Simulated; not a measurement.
# Settings compared: BiIO

Run with:

```bash
dft run input.yaml --threads 1 --pin off --max-ram 2560MiB --backend cpu --events-out ev --progress --plain --runs-dir out
```

input.yaml:

```yaml
crystal:
  lattice:
    - [3.95134564, 0.0, 0.0]
    - [0.0, 3.95134564, 0.0]
    - [0.0, 0.0, 9.05190323]
  atoms:
    - { symbol: Bi, position: [0.0, 0.5, 0.132] }
    - { symbol: Bi, position: [0.5, 0.0, 0.868] }
    - { symbol: O, position: [0.0, 0.0, 0.0] }
    - { symbol: O, position: [0.5, 0.5, 0.0] }
    - { symbol: I, position: [0.0, 0.5, 0.668] }
    - { symbol: I, position: [0.5, 0.0, 0.332] }
  symmetry: { tolerance: 0.0003 }
kpoints:
  mp_grid: { grid: [5, 5, 2], shift: [0, 0, 0] }
magnetization:
  spin_polarized: false
scf:
  occupations: { method: methfessel_paxton, width: 0.0191 }
hamiltonian:
  pseudopotentials: { kind: paw }
  xc: r2scan
basis:
  ecutwfc: 500
output:
  forces: true
  stress: true
  eigenvalues: true
```

Origin of the cell: a database entry, scaled a little.

Output of this run (shortened):

```
SCF iter   1: F=—  HF=-41016.207930 eV  Δρ=5.85e-3  dr2=5.38e-2  dr2_τ=1.21e-1
SCF iter   2: F=—  HF=-41016.288239 eV  S|Δr|=    0.00e0  Δρ=3.35e-3  dr2=9.57e-3  dr2_τ=1.32e-3  defer=28
SCF iter   3: F=—  HF=-41016.289203 eV  S|Δr|=    0.00e0  Δρ=1.11e-3  dr2=1.87e-3  dr2_τ=1.91e-4  defer=4
SCF iter   4: F=—  HF=-41016.289353 eV  S|Δr|=    0.00e0  Δρ=4.78e-4  dr2=3.73e-4  dr2_τ=2.31e-5  defer=4
SCF iter   5: F=—  HF=-41016.289326 eV  S|Δr|=    0.00e0  Δρ=1.06e-4  dr2=1.90e-5  dr2_τ=9.08e-7  defer=4
SCF iter   6: F=—  HF=-41016.289326 eV  S|Δr|=    0.00e0  Δρ=4.96e-5  dr2=3.35e-6  dr2_τ=1.33e-7  defer=4
SCF iter   7: F=—  HF=-41016.289328 eV  S|Δr|=    0.00e0  Δρ=1.03e-5  dr2=1.57e-7  dr2_τ=1.14e-8  defer=4
SCF iter   8: F=-41016.289328 eV  HF=-41016.289328 eV  S|Δr|=    0.00e0  Δρ=1.58e-6  dr2=2.92e-9  dr2_τ=3.36e-10
SCF 1 converged in 8 iterations: F = -41016.289328 eV  dr2 = 2.92e-9
SCF converged after 8 iterations
Stability not checked: this state was not tested for a lower state beside it, because cold or Methfessel-Paxton smearing, or corrected tetrahedra, fill the levels in a way that the test cannot read (fill_not_monotonic; […]
Free energy (F): -41016.289328 eV
Harris-Foulkes:  -41016.289328 eV  (|F-HF|=1.66e-9)
Internal energy: -41016.289328 eV  (E = F + TS)
E sigma→0 (E₀):  -41016.289328 eV
Fermi energy:    9.719440 eV
--- Per-component energies (eV) ---
  E_band       = -916.034387
  E_kinetic    = 1334.133305
  E_local      = -7872.237818  (includes V_loc(G=0)·N_el)
  E_nonlocal   = 1045.562635
  E_hartree    = 3427.037175
  E_xc         = -674.804947
  E_vxc        = -807.955145  (∫ρ·V_xc dr)
  E_paw        = -31373.976631  (= ΣΔE_a)
  E_vpaw       = -1520.097436  (= ΣTr[D̂ρ^β])
  E_aug_tail   = 0.001456  (compensation charges beyond the density's cutoff)
  E_vtau       = 50.482905  (kinetic-family band-sum trace: ∫τ·v_τ [+ j·A + Jᵃ·Aᵃ] dr)
  E_ewald      = -6903.837821
  E_core_change = 1.833319  (= ΣΔE_core)
  E_smearing   = -0.000000  (= −TS)
  Σ components = -41016.289328   (vs F -41016.289328, Δ=0.00e0)
--- Forces (eV/Å), atoms counted from 1 ---
  atom   1  Bi     0.000000     0.000000     0.502740
  atom   2  Bi     0.000000     0.000000    -0.502740
  atom   3  O      0.000000     0.000000     0.000000
  atom   4  O      0.000000     0.000000     0.000000
  atom   5  I      0.000000     0.000000    -0.172765
  atom   6  I      0.000000     0.000000     0.172765
  max |Σ_I F_I| component: 0.00e0 eV/Å
--- Stress (GPa, compression-positive) ---
        4.471892       0.000000       0.000000
        0.000000       4.471892       0.000000
        0.000000       0.000000       4.179385
  P = ⅓ Tr σ = 4.3744 GPa (43.744 kbar)
```

The same input was run again with these changes:

1. `scf.eigensolver.kind` default → davidson; `basis.precision` default → f64; `scf.n_extra_bands` default → 32
2. `basis.ecutrho_ratio` default → 12; `hamiltonian.xc` r2scan → lda
3. `kpoints.mp_grid.shift` [0, 0, 0] → [0.5, 0.5, 0.5]
4. `scf.algorithm` default → direct_min

```
 run        end  SCF iterations  P (GPa)  max force component (eV/Å)  moment (μB)  ΔE(σ→0) (meV/atom)
base  converged               8     4.37                       0.503            –                   0
   1  converged               7     4.37                       0.503            –                0.00
   2  converged               7     0.38                       0.355            –                   –
   3  converged               8     4.33                       0.480            –               -3.19
   4  converged               8     4.37                       0.503            –                0.00
```

Energies are compared only where functional, datasets, charge and starting cell are the same.

Caveats of the base run: no spin-orbit coupling, though heavy elements are present.

The base run took 9.7 s on 1 thread of Intel(R) Xeon(R) Platinum 8488C (Sapphire Rapids), with other jobs on the host, peak memory 0.75 GiB, from the program's own first density.
